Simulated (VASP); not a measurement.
# GaAs (Pmm2) in VASP: a series of runs

One crystal, GaAs, is run at these levels: PBEsol; tasks: single point.

Everything below comes from runs of VASP 6.6.1. Logs are shortened: lines on timing, memory, paths and dates and some standing lists are left out, and cuts for length are marked.

### 1 Starting point

The structure is orthorhombic, space group Pmm2 (No. 25). The conventional cell has a = 2.675 Å, b = 5.269 Å, c = 2.822 Å, α = 90.00°, β = 90.00°, γ = 90.00°. As (site symmetry mm2) is surrounded by 4 As at 2.68 to 2.82 Å and 2 Ga at 2.82 Å. Ga (site symmetry mm2) has 4 Ga at 2.68 to 2.82 Å and 2 As at 2.82 Å as nearest neighbours.

Measurements of this composition are mostly on another form, of space group No. 216.

### 2 Single point, PBEsol

INCAR

```
SYSTEM = GaAs
PREC = Low ; ENCUT = 900
EDIFF = 1E-6 ; ISMEAR = 0
SIGMA = 0.05 ; LREAL = .FALSE.
LASPH = .TRUE. ; NELM = 100
ALGO = Normal ; ISIF = 2
LWAVE = .FALSE. ; LCHARG = .FALSE.
GGA = PS ; NBANDS = 16
ADDGRID = .FALSE.
```

KPOINTS

```
Automatic mesh
0
G
  12 6 12
  0 0 0
```

POSCAR

```
GaAs
1.0
    2.6750630000      0.0000000000      0.0000000000
    0.0000000000      5.2694780000      0.0000000000
    0.0000000000      0.0000000000      2.8221000000
As Ga
1 1
Direct
    0.0000000000      0.0000000000      0.0006130000
    0.0000000000      0.5000000000      0.6493870000
```

Potentials or basis: VASP PAW PBE potentials, release 64 (As, Ga_h).

Run with:

```sh
$ cat potpaw_PBE.64/As/POTCAR potpaw_PBE.64/Ga_h/POTCAR > POTCAR
$ mpirun -np 1 vasp_std > vasp.out
```

OUTCAR:

```text
SYSTEM = GaAs
   PREC = Low
   ENCUT = 900
   EDIFF = 1E-6
   ISMEAR = 0
   LREAL = .FALSE.
   LASPH = .TRUE.
   NELM = 100
   ISIF = 2
   GGA = PS

 Found    196 irreducible k-points:

 Following reciprocal coordinates:
            Coordinates               Weight
  0.000000  0.000000  0.000000      1.000000
  0.083333  0.000000  0.000000      2.000000
  0.166667  0.000000  0.000000      2.000000
  0.250000  0.000000  0.000000      2.000000
  0.333333  0.000000  0.000000      2.000000
  0.416667  0.000000  0.000000      2.000000
   k-points           NKPTS =    196   k-points in BZ     NKDIM =    196   number of bands    NBANDS=     16
   number of dos      NEDOS =    301   number of ions     NIONS =      2
   total plane-waves  NPLWV =  19200
   dimension x,y,z NGX =    20 NGY =   40 NGZ =   24
   dimension x,y,z NGXF=    20 NGYF=   40 NGZF=   24
   ions per type =               1   1
   NGX,Y,Z   is equivalent  to a cutoff of  12.43, 12.62, 14.14 a.u.
   NGXF,Y,Z  is equivalent  to a cutoff of  12.43, 12.62, 14.14 a.u.
 SYSTEM =  GaAs
   PREC   = low       normal or accurate (medium, high low for compatibility)
   ISTART =      0    job   : 0-new  1-cont  2-samecut
   ICHARG =      2    charge: 1-file 2-atom 10-const
   ISPIN  =      1    spin polarized calculation?
   LNONCOLLINEAR =      F non collinear calculations
   LSORBIT =      F    spin-orbit coupling
   LASPH  =      T    aspherical Exc in radial PAW
   ENCUT  =  900.0 eV  66.15 Ry    8.13 a.u.   6.54 12.89  6.90*2*pi/ulx,y,z
   NELM   =    100;   NELMIN=  2; NELMDL= -5     # of ELM steps
   EDIFF  = 0.1E-05   stopping-criterion for ELM
   LREAL  =      F    real-space projection
   EDIFFG = 0.1E-04   stopping-criterion for IOM
   NSW    =      0    number of steps for IOM
   IBRION =     -1    ionic relax: 0-MD 1-quasi-New 2-CG
   NFREE  =      0    steps in history (QN), initial steepest desc. (CG)
   ISIF   =      2    stress and relaxation
   ISYM   =      2    0-nonsym 1-usesym 2-fastsym
   POTIM  = 0.5000    time-step for ionic-motion
   TEBEG  =    0.0;   TEEND  =   0.0 temperature during run
   PSTRESS=    0.0 pullay stress
   NELECT =      18.0000    total number of electrons
   NUPDOWN=      -1.0000    fix difference up-down
   EMIN   =  10.00;   EMAX   =-10.00  energy-range for DOS
   EFERMI =   0.00;   METHOD = LEGACY
   ISMEAR =     0;   SIGMA  =   0.05  broadening in eV -4-tet -1-fermi 0-gaus
   EFERMI_NEDOS =   21; number of points for ismear=-14 and -15
   IALGO  =     38    algorithm
   IMIX   =      4    mixing-type and parameters
     AMIX     =   0.40;   BMIX     =  1.00
     AMIX_MAG =   1.60;   BMIX_MAG =  1.00
  volume/ion in A,a.u.               =      19.89       134.23
  Fermi-wavevector in a.u.,A,eV,Ry     =   1.256824  2.375052 21.491839  1.579606
  Thomas-Fermi vector in A             =   2.390513
   LORBIT       =      0    0 simple, 1 ext, 2 COOP (PROOUT), +10 PAW based schemes
   GGA     = PS    functional components
   LHFCALC =     F    Hartree Fock is set to
   AEXX    =    0.0000 exact exchange contribution
   IVDW    =     0    specifies the selected vdW correction
   LEPSILON=     F    determine dielectric tensor
   LRPA    =     F    only Hartree local field effects (RPA)
 non-spin polarized calculation
 Gauss-broadening in eV      SIGMA  =   0.05
  energy-cutoff  :      900.00
  volume of cell :       39.78
 maximum number of plane-waves:      2464
   NGX = 13   NGY = 25   NGZ = 13

 number of electron      18.0000753 magnetization

 Free energy of the ion-electron system (eV)
  ---------------------------------------------------
  ext. energy  EPLUGINS =         0.00000000
  ---------------------------------------------------
  free energy    TOTEN  =        -8.29531860 eV

  energy without entropy =       -8.29430629  energy(sigma->0) =       -8.29481245

 E-fermi :   5.8952     XC(G=0): -10.6534

 val. band max:        5.8775667434   @ k =   0.1667   0.5000   0.0833
 cond. band min:       5.9001185351   @ k =   0.4167   0.0000   0.4167
 fundamental gap:      0.0225517917
 Fermi energy:         5.8952083832

 k-point     1 :       0.0000    0.0000    0.0000
  band No.  band energies     occupation
      1      -9.0632      2.00000
      2      -8.9603      2.00000
      3      -8.7017      2.00000
      4      -8.6316      2.00000
      5      -8.5770      2.00000
      6      -7.7905      2.00000
[... 8 lines left out ...]
     15      17.6342      0.00000
     16      18.1375      0.00000

 k-point     2 :       0.0833    0.0000    0.0000
  band No.  band energies     occupation
      1      -9.0378      2.00000
      2      -8.9500      2.00000
      3      -8.7004      2.00000
      4      -8.6469      2.00000
      5      -8.5883      2.00000
      6      -7.6574      2.00000
[... 8 lines left out ...]
     15      17.8939      0.00000
     16      18.7517      0.00000

 k-point     3 :       0.1667    0.0000    0.0000
  band No.  band energies     occupation
      1      -8.9836      2.00000
      2      -8.9097      2.00000
      3      -8.6968      2.00000
      4      -8.6879      2.00000
      5      -8.6189      2.00000
      6      -7.2584      2.00000
[... 8 lines left out ...]
     15      17.3663      0.00000
     16      18.3847      0.00000

 k-point     4 :       0.2500    0.0000    0.0000
  band No.  band energies     occupation
      1      -8.9488      2.00000
      2      -8.8198      2.00000
      3      -8.7433      2.00000
      4      -8.6913      2.00000
      5      -8.6604      2.00000
      6      -6.6039      2.00000
[... 8 lines left out ...]
     15      18.0724      0.00000
     16      18.9962      0.00000

 k-point     5 :       0.3333    0.0000    0.0000
  band No.  band energies     occupation
      1      -8.9295      2.00000
      2      -8.7970      2.00000
      3      -8.7182      2.00000
      4      -8.7016      2.00000
      5      -8.6861      2.00000
      6      -5.7350      2.00000
[... 8 lines left out ...]
     15      18.9510      0.00000
     16      19.7888      0.00000

 k-point     6 :       0.4167    0.0000    0.0000
  band No.  band energies     occupation
      1      -8.9180      2.00000
      2      -8.8355      2.00000
      3      -8.7314      2.00000
      4      -8.6824      2.00000
      5      -8.6431      2.00000
      6      -4.7942      2.00000
[... 8 lines left out ...]
     15      19.8487      0.00000
     16      20.4566      0.00000

 [... further k-points ...]

------------------------ aborting loop because EDIFF is reached ----------------------------------------

  FORCE on cell =-STRESS in cart. coord.  units (eV):
  Direction    XX          YY          ZZ          XY          YZ          ZX
  --------------------------------------------------------------------------------------
  -------------------------------------------------------------------------------------
  Total       -0.4609858     -0.7041112     -1.4552522      0.0000000      0.0000000      0.0000000
  in kB      -18.5662456    -28.3581452    -58.6104211      0.0000000      0.0000000      0.0000000
  external PRESSURE =     -35.1782706 kB  Pullay stress =       0.0000000 kB

 VOLUME and BASIS-vectors are now :
 -----------------------------------------------------------------------------
  energy-cutoff  :      900.00
  volume of cell :       39.78
      direct lattice vectors                 reciprocal lattice vectors
     2.675063000  0.000000000  0.000000000     0.373822972  0.000000000  0.000000000
     0.000000000  5.269478000  0.000000000     0.000000000  0.189772118  0.000000000
     0.000000000  0.000000000  2.822100000     0.000000000  0.000000000  0.354346054

 POSITION                                       TOTAL-FORCE (eV/Angst)
 -----------------------------------------------------------------------------------
      0.00000      0.00000      0.00173         0.000000      0.000000     -0.089315
      0.00000      2.63474      1.83264         0.000000      0.000000      0.089315
 -----------------------------------------------------------------------------------
    total drift:                                0.000000     -0.000000      0.027108

  FREE ENERGIE OF THE ION-ELECTRON SYSTEM (eV)
  ---------------------------------------------------
  free  energy   TOTEN  =        -8.2953185997 eV

  energy  without entropy=       -8.2943062916  energy(sigma->0) =       -8.29481245
```

Wall time 43 s (1 thread of Intel Xeon 6975P-C (Granite Rapids), shared host); peak memory 0.35 GiB.

These settings aren't checked as converged: the numbers below hold their error.

What came out:

```
Free energy            : -8.2953 eV
Pressure               : -3.5 GPa
Largest force          : 0.089 eV/Å
Band gap on the k mesh : none (metal or under the smearing width)
```

Caveat: the PAW data sets were made with another functional, which shifts forces and pressure a little.

### 3 Single point, PBEsol

INCAR is that of step 2.

KPOINTS is that of step 2.

POSCAR

```
GaAs
1.0
    2.6750630000      0.0000000000      0.0000000000
    0.0000000000      5.2694780000      0.0000000000
    0.0000000000      0.0000000000      2.8221000000
As Ga
1 1
Direct
    0.0141310000      0.0026390000     -0.0361220000
   -0.0024510000      0.4976780000      0.6388620000
```

Potentials or basis: VASP PAW PBE potentials, release 64 (As, Ga_h).

Run with:

```sh
$ cat potpaw_PBE.64/As/POTCAR potpaw_PBE.64/Ga_h/POTCAR > POTCAR
$ mpirun -np 1 vasp_std > vasp.out
```

OUTCAR:

```text
SYSTEM = GaAs
   PREC = Low
   ENCUT = 900
   EDIFF = 1E-6
   ISMEAR = 0
   LREAL = .FALSE.
   LASPH = .TRUE.
   NELM = 100
   ISIF = 2
   GGA = PS

 Found    436 irreducible k-points:

 Following reciprocal coordinates:
            Coordinates               Weight
  0.000000  0.000000  0.000000      1.000000
  0.083333  0.000000  0.000000      2.000000
  0.166667  0.000000  0.000000      2.000000
  0.250000  0.000000  0.000000      2.000000
  0.333333  0.000000  0.000000      2.000000
  0.416667  0.000000  0.000000      2.000000
   k-points           NKPTS =    436   k-points in BZ     NKDIM =    436   number of bands    NBANDS=     16
   number of dos      NEDOS =    301   number of ions     NIONS =      2
   total plane-waves  NPLWV =  19200
   dimension x,y,z NGX =    20 NGY =   40 NGZ =   24
   dimension x,y,z NGXF=    20 NGYF=   40 NGZF=   24
   ions per type =               1   1
   NGX,Y,Z   is equivalent  to a cutoff of  12.43, 12.62, 14.14 a.u.
   NGXF,Y,Z  is equivalent  to a cutoff of  12.43, 12.62, 14.14 a.u.
 SYSTEM =  GaAs
   PREC   = low       normal or accurate (medium, high low for compatibility)
   ISTART =      0    job   : 0-new  1-cont  2-samecut
   ICHARG =      2    charge: 1-file 2-atom 10-const
   ISPIN  =      1    spin polarized calculation?
   LNONCOLLINEAR =      F non collinear calculations
   LSORBIT =      F    spin-orbit coupling
   LASPH  =      T    aspherical Exc in radial PAW
   ENCUT  =  900.0 eV  66.15 Ry    8.13 a.u.   6.54 12.89  6.90*2*pi/ulx,y,z
   NELM   =    100;   NELMIN=  2; NELMDL= -5     # of ELM steps
   EDIFF  = 0.1E-05   stopping-criterion for ELM
   LREAL  =      F    real-space projection
   EDIFFG = 0.1E-04   stopping-criterion for IOM
   NSW    =      0    number of steps for IOM
   IBRION =     -1    ionic relax: 0-MD 1-quasi-New 2-CG
   NFREE  =      0    steps in history (QN), initial steepest desc. (CG)
   ISIF   =      2    stress and relaxation
   ISYM   =      2    0-nonsym 1-usesym 2-fastsym
   POTIM  = 0.5000    time-step for ionic-motion
   TEBEG  =    0.0;   TEEND  =   0.0 temperature during run
   PSTRESS=    0.0 pullay stress
   NELECT =      18.0000    total number of electrons
   NUPDOWN=      -1.0000    fix difference up-down
   EMIN   =  10.00;   EMAX   =-10.00  energy-range for DOS
   EFERMI =   0.00;   METHOD = LEGACY
   ISMEAR =     0;   SIGMA  =   0.05  broadening in eV -4-tet -1-fermi 0-gaus
   EFERMI_NEDOS =   21; number of points for ismear=-14 and -15
   IALGO  =     38    algorithm
   IMIX   =      4    mixing-type and parameters
     AMIX     =   0.40;   BMIX     =  1.00
     AMIX_MAG =   1.60;   BMIX_MAG =  1.00
  volume/ion in A,a.u.               =      19.89       134.23
  Fermi-wavevector in a.u.,A,eV,Ry     =   1.256824  2.375052 21.491839  1.579606
  Thomas-Fermi vector in A             =   2.390513
   LORBIT       =      0    0 simple, 1 ext, 2 COOP (PROOUT), +10 PAW based schemes
   GGA     = PS    functional components
   LHFCALC =     F    Hartree Fock is set to
   AEXX    =    0.0000 exact exchange contribution
   IVDW    =     0    specifies the selected vdW correction
   LEPSILON=     F    determine dielectric tensor
   LRPA    =     F    only Hartree local field effects (RPA)
 non-spin polarized calculation
 Gauss-broadening in eV      SIGMA  =   0.05
  energy-cutoff  :      900.00
  volume of cell :       39.78
 maximum number of plane-waves:      2464
   NGX = 13   NGY = 25   NGZ = 13

 number of electron      18.0000823 magnetization

 Free energy of the ion-electron system (eV)
  ---------------------------------------------------
  ext. energy  EPLUGINS =         0.00000000
  ---------------------------------------------------
  free energy    TOTEN  =        -8.29991490 eV

  energy without entropy =       -8.29888370  energy(sigma->0) =       -8.29939930

 E-fermi :   5.8905     XC(G=0): -10.6499

 val. band max:        5.8900797831   @ k =   0.3333   0.5000  -0.2500
 cond. band min:       5.8914182335   @ k =   0.4167   0.5000   0.4167
 fundamental gap:      0.0013384504
 Fermi energy:         5.8904580016

 k-point     1 :       0.0000    0.0000    0.0000
  band No.  band energies     occupation
      1      -9.0693      2.00000
      2      -8.9686      2.00000
      3      -8.7042      2.00000
      4      -8.6360      2.00000
      5      -8.5827      2.00000
      6      -7.7955      2.00000
[... 8 lines left out ...]
     15      17.6520      0.00000
     16      18.1409      0.00000

 k-point     2 :       0.0833    0.0000    0.0000
  band No.  band energies     occupation
      1      -9.0437      2.00000
      2      -8.9581      2.00000
      3      -8.7028      2.00000
      4      -8.6513      2.00000
      5      -8.5940      2.00000
      6      -7.6627      2.00000
[... 8 lines left out ...]
     15      17.9572      0.00000
     16      18.7894      0.00000

 k-point     3 :       0.1667    0.0000    0.0000
  band No.  band energies     occupation
      1      -8.9887      2.00000
      2      -8.9177      2.00000
      3      -8.6994      2.00000
      4      -8.6922      2.00000
      5      -8.6246      2.00000
      6      -7.2645      2.00000
[... 8 lines left out ...]
     15      17.5784      0.00000
     16      18.4024      0.00000

 k-point     4 :       0.2500    0.0000    0.0000
  band No.  band energies     occupation
      1      -8.9535      2.00000
      2      -8.8274      2.00000
      3      -8.7479      2.00000
      4      -8.6937      2.00000
      5      -8.6662      2.00000
      6      -6.6106      2.00000
[... 8 lines left out ...]
     15      18.2964      0.00000
     16      19.0112      0.00000

 k-point     5 :       0.3333    0.0000    0.0000
  band No.  band energies     occupation
      1      -8.9338      2.00000
      2      -8.8017      2.00000
      3      -8.7256      2.00000
      4      -8.7073      2.00000
      5      -8.6885      2.00000
      6      -5.7420      2.00000
[... 8 lines left out ...]
     15      19.1758      0.00000
     16      19.8050      0.00000

 k-point     6 :       0.4167    0.0000    0.0000
  band No.  band energies     occupation
      1      -8.9221      2.00000
      2      -8.8402      2.00000
      3      -8.7372      2.00000
      4      -8.6847      2.00000
      5      -8.6503      2.00000
      6      -4.8011      2.00000
[... 8 lines left out ...]
     15      20.0384      0.00000
     16      20.4268      0.00000

 [... further k-points ...]

------------------------ aborting loop because EDIFF is reached ----------------------------------------

  FORCE on cell =-STRESS in cart. coord.  units (eV):
  Direction    XX          YY          ZZ          XY          YZ          ZX
  --------------------------------------------------------------------------------------
  -------------------------------------------------------------------------------------
  Total       -0.3984326     -0.6200809     -1.5005941      0.0023660     -0.0131915      0.0136922
  in kB      -16.0469127    -24.9738191    -60.4365717      0.0952902     -0.5312875      0.5514543
  external PRESSURE =     -33.8191012 kB  Pullay stress =       0.0000000 kB

 VOLUME and BASIS-vectors are now :
 -----------------------------------------------------------------------------
  energy-cutoff  :      900.00
  volume of cell :       39.78
      direct lattice vectors                 reciprocal lattice vectors
     2.675063000  0.000000000  0.000000000     0.373822972  0.000000000  0.000000000
     0.000000000  5.269478000  0.000000000     0.000000000  0.189772118  0.000000000
     0.000000000  0.000000000  2.822100000     0.000000000  0.000000000  0.354346054

 POSITION                                       TOTAL-FORCE (eV/Angst)
 -----------------------------------------------------------------------------------
      0.03780      0.01391      2.72016        -0.018064     -0.063511     -0.053150
      2.66851      2.62250      1.80293         0.018064      0.063511      0.053150
 -----------------------------------------------------------------------------------
    total drift:                                0.006763      0.019161     -0.029536

  FREE ENERGIE OF THE ION-ELECTRON SYSTEM (eV)
  ---------------------------------------------------
  free  energy   TOTEN  =        -8.2999149030 eV

  energy  without entropy=       -8.2988837042  energy(sigma->0) =       -8.29939930
```

OSZICAR:

```text
N       E                     dE             d eps       ncg     rms          rms(c)
DAV:   1     0.124407470651E+03    0.12441E+03   -0.12994E+04 13960   0.201E+03
DAV:   2    -0.123997842356E+01   -0.12565E+03   -0.12085E+03 14840   0.402E+02
DAV:   3    -0.820744437343E+01   -0.69675E+01   -0.68807E+01 18480   0.832E+01
DAV:   4    -0.834088869876E+01   -0.13344E+00   -0.13341E+00 16352   0.118E+01
DAV:   5    -0.834547359789E+01   -0.45849E-02   -0.45848E-02 19776   0.203E+00    0.226E+00
DAV:   6    -0.830756589448E+01    0.37908E-01   -0.88677E-02 18456   0.627E+00    0.126E+00
DAV:   7    -0.830046988361E+01    0.70960E-02   -0.10879E-02 20552   0.107E+00    0.371E-01
DAV:   8    -0.829991098566E+01    0.55890E-03   -0.12774E-03 16080   0.442E-01    0.562E-02
DAV:   9    -0.829991466371E+01   -0.36781E-05   -0.67763E-05 18496   0.942E-02    0.270E-02
DAV:  10    -0.829991490296E+01   -0.23925E-06   -0.99315E-06 15920   0.269E-02
   1 F= -.82999149E+01 E0= -.82993993E+01  d E =-.103120E-02
```

stdout:

```text
POSCAR found type information on POSCAR AsGa
 POSCAR found :  2 types and       2 ions
 scaLAPACK will be used
 -----------------------------------------------------------------------------
|                                                                             |
|                                                                             |
|     You enforced a specific xc type in the INCAR file but a different       |
|     I HOPE YOU KNOW WHAT YOU ARE DOING!                                     |
|                                                                             |
 -----------------------------------------------------------------------------

 LDA part: xc-table for (Slater+PW92), standard interpolation
 POSCAR, INCAR and KPOINTS ok, starting setup
 FFT: planning ... GRIDC
 FFT: planning ... GRID_SOFT
 FFT: planning ... GRID
 WAVECAR not read
 entering main loop
```

Wall time 89 s (1 thread of Intel Xeon 6975P-C (Granite Rapids), shared host); peak memory 0.65 GiB.

The run converged, but some of its settings lie outside the range that counts as converged, so its numbers aren't taken as properties of the crystal.

Results:

```yaml
Free_energy: -8.2999 eV
Pressure: -3.4 GPa
Largest_force: 0.085 eV/Å
Band_gap_on_the_k_mesh: none (metal or under the smearing width)
```

Caveat: the PAW data sets were made with another functional, which shifts forces and pressure a little.

### 4 The reference run

An earlier run on the cell as given: functional PBE; potentials or basis VASP PAW PBE potentials, release 64 (As, Ga_d); cutoff 520 eV; k mesh 10 × 5 × 9; occupations fermi-dirac, width 0.05 eV; no spin polarisation.

- Pressure: 0.1 GPa
- Largest force: 0.059 eV/Å
- Band gap on the k mesh: none (metal or under the smearing width)
